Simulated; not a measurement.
A crystal relaxed with r2SCAN has space group R3c:H (No. 161) and a = 5.270 Å, c = 14.021 Å.

```json
{"atom": "Zn", "site": "6a", "x": "0.6667", "y": "0.3333", "z": "0.0497"}
{"atom": "Sn", "site": "6a", "x": "0.6667", "y": "0.3333", "z": "0.3319"}
{"atom": "Xx", "site": "18b", "x": "0.2975", "y": "0.9878", "z": "0.0955"}
```

r2SCAN gives a direct gap of 2.00 eV at Γ. HSE06 gives a direct gap of 3.14 eV at Γ. Meshes: r2SCAN 6×6×6, HSE06 4×4×4.

Problem. Which element is Xx?
A. O
B. Te
C. Se
D. S

Solution. A. Xx is O: a 10-atom cell of ZnSnO₃ (R3c) from a materials database. Zn is surrounded by 6 O at 1.99–2.33 Å; Sn is surrounded by 6 O at 2.04–2.10 Å; O is surrounded by 2 Zn at 1.99–2.33 Å and 2 Sn at 2.04–2.10 Å.

Calculated for a static, non-magnetic cell.

Spin-orbit coupling is left out, which matters wherever the heavy atoms make up the band edges.

The meshes of the hybrids are coarse, so their gaps aren't converged to the digits shown.

Run times: 6 timed runs behind this (inputs of 10 atoms) needed 22 s to 10 min of wall time each (median 2.6 min), on 4 threads of Intel Xeon at 2.5 GHz (Skylake/Cascade Lake). The hosts were shared with other jobs. The program was a development build.
